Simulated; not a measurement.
# BiO (R3m): equation of state

How stiff is BiO in PBE, and what volume does it want? The cell is scaled to several volumes.

Everything below comes from runs of the program. Logs are shortened: lines on timing, memory, paths and dates and some standing lists are left out, and cuts for length are marked.

## Step 1: The crystal as given

The structure is trigonal, space group R3m (No. 160). Conventional cell: a = 4.000 Å, b = 4.000 Å, c = 9.367 Å, α = 90.00°, β = 90.00°, γ = 120.00°. Around Bi (site symmetry 3m) lie 4 O at 2.41 to 2.44 Å. O (site symmetry 3m) has 4 Bi at 2.41 to 2.44 Å as nearest neighbours.

The cell comes from a database or a generator and needn't be the stable form of this composition.

## Step 2: Single point, PBE, 20.33 Å³/atom (volume scaled by 0.94)

Input file input.yaml:

```yaml
crystal:
  lattice:
    - [1.9590728313, 1.1310712265, 3.0585898092]
    - [-1.9590728313, 1.1310712265, 3.0585898092]
    - [0.0, -2.262142453, 3.0585898092]
  atoms:
    - { symbol: Bi, position: [0.007272, 0.007272, 0.007272] }
    - { symbol: O, position: [0.267728, 0.267728, 0.267728] }
hamiltonian:
  xc: pbe
  pseudopotentials: { kind: paw }
kpoints:
  mp_grid: { grid: [8, 8, 8] }
scf:
  occupations: { method: fermi_dirac, width: 0.05 }
output:
  forces: true
  stress: true
  eigenvalues: true
```

Potentials or basis: built-in PAW.

Started as:

```bash
> dft run input.yaml --threads 2 --pin off --max-ram 5120MiB --backend cpu --events-out ev --progress --plain --runs-dir out
```

The log of the run:

```text
Warning: RAYON_NUM_THREADS=2 ignored (pool sized by the plan → 2); use --threads N
Engine: dft, aarch64-unknown-linux-gnu
Pseudopotentials: kind: paw
Pseudopotential: Bi, paw, valence charge 15, recommended cutoff 420 eV (normal), Bi.paw
Pseudopotential: O, paw, valence charge 6, recommended cutoff 420 eV (normal), O.paw
Functional definition: PBE
  parameter kappa = 0.804
  parameter beta = 0.06672455060314922
  exchange = pbe_x(kappa = kappa, mu = beta*pi^2/3)
  correlation = pbe_c(beta = beta)
Crystal: 2 atoms, lattice volume = 40.664 Å³
Basis set: ecut = 420 eV, 827 PW (Γ), exchange–correlation on 54×54×54 points (8 copies of the dense FFT grid, shifted against one another)
Bands: 15, of which v1, the nominal top of the filled ones, is band 11 counted from 1 (10 counted from 0)
Symmetry: 6 space group operations
Space group: R3m (ITA 160), of the structure as read, at distance tolerance 3.4e-5 Å
k-points: 65 of 512 (time reversal used)
Non-local potential: Bi, projectors of the file, l = 0: 2, l = 1: 2, l = 2: 2, l = 3: 2
Non-local potential: O, projectors of the file, l = 0: 2, l = 1: 2, l = 2: 1
PAW form: soft (Blöchl's): semilocal exchange-correlation on the pseudo side does not see the compensation charge
PAW one-centre angular grid: Bi, 590 points (default); XC on 64 Gauss nodes
PAW one-centre angular grid: O, 110 points (default); XC on 64 Gauss nodes
Initial density: superposition of atomic densities (neutral atoms: chi_scale 0, normalization atom), corrected by the library's trained network
Initial wavefunctions: pseudopotential atomic-orbital guess
Functional: x = pbe(κ = 0.804, μ = 0.2195149727645171), c = pbe(β = 0.06672455060314922)
SCF iter   1: F=—  HF=-12962.476639 eV  |F-HF|=—  |Δ(HF+E_count)|=         —  Δρ=6.50e-3  dr2=2.12e-2  ethr=1.77e-3  ⟨swp⟩=5.8  Hψ=5129  notcnv=0
preconditioner: auto → LDOS  [metal: Δε(μ)=0.062 eV  Ē_g=20.440 eV  σ=0.050 eV  W_gap=0.28  n_scr=14 (ndim 8)  ℏωp=26.7 eV  f_vac=0.020  D(μ)=1.24/eV (n_scr^D=14)  β→1.0]
SCF iter   2: F=—  HF=-12962.472206 eV  |F-HF|=—  |Δ(HF+E_count)|=   4.43e-3  Δρ=1.33e-3  dr2=5.76e-4  ethr=1.01e-4  ⟨swp⟩=2.8  Hψ=2028  notcnv=0
SCF iter   3: F=—  HF=-12962.472089 eV  |F-HF|=—  |Δ(HF+E_count)|=   1.17e-4  Δρ=8.04e-4  dr2=2.59e-4  ethr=2.75e-6  ⟨swp⟩=2.0  Hψ=1652  notcnv=0
SCF iter   4: F=—  HF=-12962.472014 eV  |F-HF|=—  |Δ(HF+E_count)|=   7.43e-5  Δρ=1.84e-4  dr2=1.87e-5  ethr=1.23e-6  ⟨swp⟩=2.0  Hψ=1572  notcnv=0
SCF iter   5: F=—  HF=-12962.471996 eV  |F-HF|=—  |Δ(HF+E_count)|=   1.81e-5  Δρ=6.53e-5  dr2=2.04e-6  ethr=8.88e-8  ⟨swp⟩=2.4  Hψ=1588  notcnv=0
SCF iter   6: F=—  HF=-12962.471996 eV  |F-HF|=—  |Δ(HF+E_count)|=   1.15e-7  Δρ=1.48e-5  dr2=1.01e-7  ethr=9.70e-9  ⟨swp⟩=2.0  Hψ=1536  notcnv=0
SCF iter   7: F=-12962.471996 eV  HF=-12962.471996 eV  |F-HF|=6.09e-9  |Δ(HF+E_count)|=   3.33e-8  Δρ=4.42e-6  dr2=8.46e-9  ethr=4.76e-10  ⟨swp⟩=5.8  Hψ=4240  notcnv=0
SCF 1 converged in 7 iterations: F = -12962.471996 eV  dr2 = 8.46e-9
SCF converged after 7 iterations
Free energy (F): -12962.471996 eV
Harris-Foulkes:  -12962.471996 eV  (|F-HF|=6.09e-9)
Internal energy: -12962.460584 eV  (E = F + TS)
E sigma→0 (E₀):  -12962.466290 eV
Entropy (-TS):   -0.011412 eV (-5.706 meV/atom)
Fermi energy:    10.960551 eV
--- Per-component energies (eV) ---
  E_band       = -100.866988
  E_kinetic    = 476.057971
  E_local      = -1839.839590  (includes V_loc(G=0)·N_el)
  E_nonlocal   = 610.758554
  E_hartree    = 606.121130
  E_xc         = -226.006823
  E_vxc        = -239.356263  (∫ρ·V_xc dr)
  E_paw        = -10820.047463  (= ΣΔE_a)
  E_vpaw       = -320.730903  (= ΣTr[D̂ρ^β])
  E_aug_tail   = 0.001883  (compensation charges beyond the density's cutoff)
  E_ewald      = -1769.506246
  E_smearing   = -0.011412  (= −TS)
  E_closure    = -0.000000  (closes the sum)
  Σ components = -12962.471996   (vs F -12962.471996, Δ=0.00e0)
--- Forces (eV/Å), atoms counted from 1 ---
  atom   1  Bi     0.00000000     0.00000000    -0.01573721
  atom   2  O      0.00000000    -0.00000000     0.01573974
  max |Σ_I F_I| component: 2.54e-6 eV/Å
--- Stress (GPa, compression-positive) ---
        6.320946       0.000000       0.000000
        0.000000       6.320946       0.000000
        0.000000      -0.000000       5.659552
  P = ⅓ Tr σ = 6.1005 GPa (61.005 kbar)
--- Band table (eV; the first three rows and the last of 65) ---
  k-point 0: bands = ["-12.9801", "-12.9801", "-12.9579", "-12.9242", "-12.9242", "-9.1979", "0.6543", "6.2996", "6.2996", "6.5610", "13.2150", "13.2150", "13.5724", "16.6037", "20.9923"]
  k-point 1: bands = ["-12.9935", "-12.9750", "-12.9537", "-12.9243", "-12.9229", "-9.0905", "0.4673", "6.2089", "6.3388", "6.4822", "12.3316", "13.3634", "13.5902", "17.7607", "20.4071"]
  k-point 2: bands = ["-13.0275", "-12.9665", "-12.9490", "-12.9205", "-12.9122", "-8.8141", "-0.0043", "6.0030", "6.2667", "6.3688", "11.3916", "13.6509", "13.6723", "18.1353", "20.0360"]
  k-point 64: bands = ["-13.0820", "-12.9657", "-12.9657", "-12.8888", "-12.8888", "-8.3152", "-0.2960", "5.6069", "5.7338", "5.7338", "11.3612", "13.3935", "13.3935", "17.3374", "20.8692"]
```

Wall time 1.6 s (2 threads of Arm Neoverse V2, shared host); peak memory 0.33 GiB.

Results:

| Quantity | Value |
| --- | --- |
| Free energy | -12962.4720 eV |
| Pressure | 6.1 GPa |
| Largest force | 0.016 eV/Å |
| Band gap on the k mesh | none (metal or under the smearing width) |

Caveat: the pressure holds a Pulay correction of +0.3 GPa for the finite cutoff; spin-orbit coupling is left out, which moves the levels of the heavy elements; an odd number of electrons without spin polarisation forces a metal; a magnetic or distorted state may lie lower.

## Step 3: Single point, PBE, 20.76 Å³/atom (volume scaled by 0.96)

Changes to input.yaml since step 2:

```diff
@@ -2,5 +2,5 @@
   lattice:
-    - [1.9590728313, 1.1310712265, 3.0585898092]
-    - [-1.9590728313, 1.1310712265, 3.0585898092]
-    - [0.0, -2.262142453, 3.0585898092]
+    - [1.9728695734, 1.1390367793, 3.0801298838]
+    - [-1.9728695734, 1.1390367793, 3.0801298838]
+    - [0.0, -2.2780735586, 3.0801298838]
   atoms:
@@ -19 +19,5 @@
   eigenvalues: true
+  write_density: true
+  write_potential: true
+  elf: true
+  volumetric_format: npy
```

Potentials or basis: built-in PAW.

Started as:

```bash
> dft run input.yaml --threads 2 --pin off --max-ram 5120MiB --backend cpu --events-out ev --progress --plain --runs-dir out
```

Wall time 2.4 s (2 threads of Arm Neoverse V2, shared host); peak memory 0.34 GiB.

It converged, with:

| Item | Value |
| --- | --- |
| Free energy | -12962.4992 eV |
| Pressure | 4.0 GPa |
| Largest force | 0.005 eV/Å |
| Band gap on the k mesh | none (metal or under the smearing width) |

Caveat: the pressure holds a Pulay correction of +0.3 GPa for the finite cutoff; spin-orbit coupling is left out, which moves the levels of the heavy elements; an odd number of electrons without spin polarisation forces a metal; a magnetic or distorted state may lie lower.

## Step 4: Single point, PBE, 21.20 Å³/atom (volume scaled by 0.98)

Input file input.yaml:

```yaml
crystal:
  lattice:
    - [1.9864760004, 1.1468924536, 3.1013728301]
    - [-1.9864760004, 1.1468924536, 3.1013728301]
    - [0.0, -2.2937849072, 3.1013728301]
  atoms:
    - { symbol: Bi, position: [0.007272, 0.007272, 0.007272] }
    - { symbol: O, position: [0.267728, 0.267728, 0.267728] }
hamiltonian:
  xc: pbe
  pseudopotentials: { kind: paw }
kpoints:
  mp_grid: { grid: [8, 8, 8] }
scf:
  occupations: { method: fermi_dirac, width: 0.05 }
output:
  forces: true
  stress: true
  eigenvalues: true
```

Started as:

```bash
> dft run input.yaml --threads 2 --pin off --max-ram 5120MiB --backend cpu --events-out ev --progress --plain --runs-dir out
```

Run time: 1.7 s. Hardware: 2 threads of Arm Neoverse V2, shared host; peak memory 0.34 GiB.

It converged, with:

| Quantity | Value |
| --- | --- |
| Free energy | -12962.5155 eV |
| Pressure | 2.1 GPa |
| Largest force | 0.005 eV/Å |
| Band gap on the k mesh | none (metal or under the smearing width) |

Caveat: the pressure holds a Pulay correction of +0.3 GPa for the finite cutoff; spin-orbit coupling is left out, which moves the levels of the heavy elements; an odd number of electrons without spin polarisation forces a metal; a magnetic or distorted state may lie lower.

## Step 5: Single point, PBE, 21.63 Å³/atom

Changes to input.yaml since step 4:

```diff
@@ -2,5 +2,5 @@
   lattice:
-    - [1.9864760004, 1.1468924536, 3.1013728301]
-    - [-1.9864760004, 1.1468924536, 3.1013728301]
-    - [0.0, -2.2937849072, 3.1013728301]
+    - [1.9998985427, 1.154641962, 3.1223286876]
+    - [-1.9998985427, 1.154641962, 3.1223286876]
+    - [0.0, -2.309283924, 3.1223286876]
   atoms:
```

Started as:

```bash
> dft run input.yaml --threads 2 --pin off --max-ram 5120MiB --backend cpu --events-out ev --progress --plain --runs-dir out
```

Run time: 1.7 s. Hardware: 2 threads of Arm Neoverse V2, shared host; peak memory 0.34 GiB.

The run converged. Its results:

```yaml
Free_energy: -12962.5223 eV
Pressure: 0.4 GPa
Largest_force: 0.014 eV/Å
Band_gap_on_the_k_mesh: none (metal or under the smearing width)
```

Caveat: spin-orbit coupling is left out, which moves the levels of the heavy elements; an odd number of electrons without spin polarisation forces a metal; a magnetic or distorted state may lie lower.

## Step 6: Single point, PBE, 22.06 Å³/atom (volume scaled by 1.02)

Changes to input.yaml since step 5:

```diff
@@ -2,5 +2,5 @@
   lattice:
-    - [1.9998985427, 1.154641962, 3.1223286876]
-    - [-1.9998985427, 1.154641962, 3.1223286876]
-    - [0.0, -2.309283924, 3.1223286876]
+    - [2.0131432899, 1.1622888204, 3.1430069636]
+    - [-2.0131432899, 1.1622888204, 3.1430069636]
+    - [0.0, -2.3245776407, 3.1430069636]
   atoms:
@@ -19 +19,5 @@
   eigenvalues: true
+  write_density: true
+  write_potential: true
+  elf: true
+  volumetric_format: npy
```

Potentials or basis: built-in PAW.

Started as:

```bash
> dft run input.yaml --threads 2 --pin off --max-ram 5120MiB --backend cpu --events-out ev --progress --plain --runs-dir out
```

Wall time 2.4 s (2 threads of Arm Neoverse V2, shared host); peak memory 0.34 GiB.

Results (log left out):

```
Free energy            : -12962.5204 eV
Pressure               : -1.1 GPa
Largest force          : 0.022 eV/Å
Band gap on the k mesh : none (metal or under the smearing width)
```

Caveat: spin-orbit coupling is left out, which moves the levels of the heavy elements; an odd number of electrons without spin polarisation forces a metal; a magnetic or distorted state may lie lower.

## Step 7: Single point, PBE, 22.50 Å³/atom (volume scaled by 1.04)

Changes to input.yaml since step 6:

```diff
@@ -2,5 +2,5 @@
   lattice:
-    - [2.0131432899, 1.1622888204, 3.1430069636]
-    - [-2.0131432899, 1.1622888204, 3.1430069636]
-    - [0.0, -2.3245776407, 3.1430069636]
+    - [2.0262160152, 1.1698363618, 3.1634166717]
+    - [-2.0262160152, 1.1698363618, 3.1634166717]
+    - [0.0, -2.3396727237, 3.1634166717]
   atoms:
```

Started as:

```bash
> dft run input.yaml --threads 2 --pin off --max-ram 5120MiB --backend cpu --events-out ev --progress --plain --runs-dir out
```

Run time: 2.4 s. Hardware: 2 threads of Arm Neoverse V2, shared host; peak memory 0.35 GiB.

The run converged. Its results:

```
Free energy            : -12962.5107 eV
Pressure               : -2.5 GPa
Largest force          : 0.030 eV/Å
Band gap on the k mesh : none (metal or under the smearing width)
```

Caveat: spin-orbit coupling is left out, which moves the levels of the heavy elements; an odd number of electrons without spin polarisation forces a metal; a magnetic or distorted state may lie lower.

## Step 8: Single point, PBE, 22.93 Å³/atom (volume scaled by 1.06)

Input file input.yaml:

```yaml
crystal:
  lattice:
    - [2.0391221977, 1.1772877498, 3.1835663657]
    - [-2.0391221977, 1.1772877498, 3.1835663657]
    - [0.0, -2.3545754995, 3.1835663657]
  atoms:
    - { symbol: Bi, position: [0.007272, 0.007272, 0.007272] }
    - { symbol: O, position: [0.267728, 0.267728, 0.267728] }
hamiltonian:
  xc: pbe
  pseudopotentials: { kind: paw }
kpoints:
  mp_grid: { grid: [8, 8, 8] }
scf:
  occupations: { method: fermi_dirac, width: 0.05 }
output:
  forces: true
  stress: true
  eigenvalues: true
```

Started as:

```bash
> dft run input.yaml --threads 2 --pin off --max-ram 5120MiB --backend cpu --events-out ev --progress --plain --runs-dir out
```

Run time: 1.7 s. Hardware: 2 threads of Arm Neoverse V2, shared host; peak memory 0.34 GiB.

Results (log left out):

```
Free energy            : -12962.4941 eV
Pressure               : -3.7 GPa
Largest force          : 0.037 eV/Å
Band gap on the k mesh : none (metal or under the smearing width)
```

Caveat: spin-orbit coupling is left out, which moves the levels of the heavy elements; an odd number of electrons without spin polarisation forces a metal; a magnetic or distorted state may lie lower.

## Step 9: Equation of state, PBE

Potentials or basis: built-in PAW.

This step only gathers the single runs of the series.

Results:

```yaml
Equilibrium_volume: 21.75 Å³/atom
Bulk_modulus_at_fixed_shape_and_positions: 78 GPa
Pressure_derivative_of_the_bulk_modulus: 4.4
```

Energy against volume, from the lowest point:
```
volume (Å³/atom)  energy (meV/atom)
          20.332              25.15
          20.765              11.55
          21.197               3.40
          21.630               0.00
          22.063               0.95
          22.495               5.79
          22.928              14.10
```

Caveat: the cell was scaled at fixed shape and fractional positions, which overstates the stiffness of a crystal with free parameters, most of all of layers and chains; spin-orbit coupling is left out, which moves the levels of the heavy elements.
